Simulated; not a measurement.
A relaxation computed with an electronic-structure code, from input to last step.

```yaml
crystal:
  lattice:
    - [1.7772486587, 1.7772486587, 0.0]
    - [-1.7772486587, 1.7772486587, 0.0]
    - [0.0, 0.0, 3.8224803612]
  atoms:
    - { symbol: Ni, position: [0.0, 0.0, 0.0] }
    - { symbol: Ni, position: [0.5, 0.5, 0.5] }
    - { symbol: H, position: [0.5, 0.5, 0.0] }
    - { symbol: H, position: [0.0, 0.0, 0.5] }
basis:
  ecutwfc: 420
kpoints:
  mp_grid: { grid: [16, 16, 12] }
hamiltonian:
  xc: pbe
scf:
  occupations: { method: gaussian, width: 0.1 }
output:
  forces: true
  stress: true
  eigenvalues: true
relax:
  adjacent_minimum: "off"
  f_tol: 0.008
  max_steps: 40
  cell: { stress_tol: 0.015, fix: [a, b, gamma] }
```

```bash
dft run input.yaml --threads 1 --pin off --max-ram 1331MiB --backend cpu --events-out ev --progress --plain --runs-dir out
```

Computed with DFT PBE, scalar-relativistic, plane waves, PAW.

Of 8 frames 7 are shown, positions in Å and forces in eV/Å; the SCF threshold varies from step to step. Steps run on the plane waves of an earlier cell, with a Pulay correction in the pressure. The basis is chosen afresh for the last frame, the zero of the energies, and at times for earlier ones too; energy and pressure step there, also at an unchanged geometry. Spin polarisation was left out; whether the Ni atoms would carry moments isn't shown by this run.

```xyz
4
Lattice="1.7772 1.7772 0.0000 -1.7772 1.7772 0.0000 0.0000 0.0000 3.8225" Properties=species:S:1:pos:R:3:forces:R:3 pbc="T T T" step=1 free_energy_over_end_meV_per_atom=4.67 pressure_GPa=16.24
Ni    0.0000    0.0000    0.0000    0.0000    0.0000    0.0000
Ni    0.0000    1.7772    1.9112    0.0000    0.0000    0.0000
H     0.0000    1.7772    0.0000    0.0000    0.0000    0.0000
H     0.0000    0.0000    1.9112    0.0000    0.0000    0.0000
4
Lattice="1.7772 1.7772 0.0000 -1.7772 1.7772 0.0000 0.0000 0.0000 3.8647" Properties=species:S:1:pos:R:3:forces:R:3 pbc="T T T" step=2 free_energy_over_end_meV_per_atom=1.99 pressure_GPa=13.76
Ni    0.0000    0.0000    0.0000    0.0000    0.0000    0.0000
Ni    0.0000    1.7772    1.9323    0.0000    0.0000    0.0000
H     0.0000    1.7772    0.0000    0.0000    0.0000    0.0000
H     0.0000    0.0000    1.9323    0.0000    0.0000    0.0000
4
Lattice="1.7772 1.7772 0.0000 -1.7772 1.7772 0.0000 0.0000 0.0000 3.9315" Properties=species:S:1:pos:R:3:forces:R:3 pbc="T T T" step=3 free_energy_over_end_meV_per_atom=0.29 pressure_GPa=10.20
Ni    0.0000    0.0000    0.0000    0.0000    0.0000    0.0000
Ni    0.0000    1.7772    1.9657    0.0000    0.0000    0.0000
H     0.0000    1.7772    0.0000    0.0000    0.0000    0.0000
H     0.0000    0.0000    1.9657    0.0000    0.0000    0.0000
4
Lattice="1.7772 1.7772 0.0000 -1.7772 1.7772 0.0000 0.0000 0.0000 3.9409" Properties=species:S:1:pos:R:3:forces:R:3 pbc="T T T" step=4 free_energy_over_end_meV_per_atom=0.28 pressure_GPa=9.73
Ni    0.0000    0.0000    0.0000    0.0000    0.0000    0.0000
Ni    0.0000    1.7772    1.9705    0.0000    0.0000    0.0000
H     0.0000    1.7772    0.0000    0.0000    0.0000    0.0000
H     0.0000    0.0000    1.9705    0.0000    0.0000    0.0000
4
Lattice="1.7772 1.7772 0.0000 -1.7772 1.7772 0.0000 0.0000 0.0000 3.9418" Properties=species:S:1:pos:R:3:forces:R:3 pbc="T T T" step=5 free_energy_over_end_meV_per_atom=0.28 pressure_GPa=9.69
Ni    0.0000    0.0000    0.0000    0.0000    0.0000    0.0000
Ni    0.0000    1.7772    1.9709    0.0000    0.0000    0.0000
H     0.0000    1.7772    0.0000    0.0000    0.0000    0.0000
H     0.0000    0.0000    1.9709    0.0000    0.0000    0.0000
4
Lattice="1.7772 1.7772 0.0000 -1.7772 1.7772 0.0000 0.0000 0.0000 3.9418" Properties=species:S:1:pos:R:3:forces:R:3 pbc="T T T" step=6 free_energy_over_end_meV_per_atom=0.00 pressure_GPa=9.69
Ni    0.0000    0.0000    0.0000    0.0000    0.0000    0.0000
Ni    0.0000    1.7772    1.9709    0.0000    0.0000    0.0000
H     0.0000    1.7772    0.0000    0.0000    0.0000    0.0000
H     0.0000    0.0000    1.9709    0.0000    0.0000    0.0000
4
Lattice="1.7772 1.7772 0.0000 -1.7772 1.7772 0.0000 0.0000 0.0000 3.9420" Properties=species:S:1:pos:R:3:forces:R:3 pbc="T T T" step=8 free_energy_over_end_meV_per_atom=0.00 pressure_GPa=9.68
Ni    0.0000    0.0000    0.0000    0.0000    0.0000    0.0000
Ni    0.0000    1.7772    1.9710    0.0000    0.0000    0.0000
H     0.0000    1.7772    0.0000    0.0000    0.0000    0.0000
H     0.0000    0.0000    1.9710    0.0000    0.0000    0.0000
```

Run time: the PBE cell relaxation behind this (4 atoms in its input) took 30 s (wall time) on one thread (processor not recorded). The program was a development build.
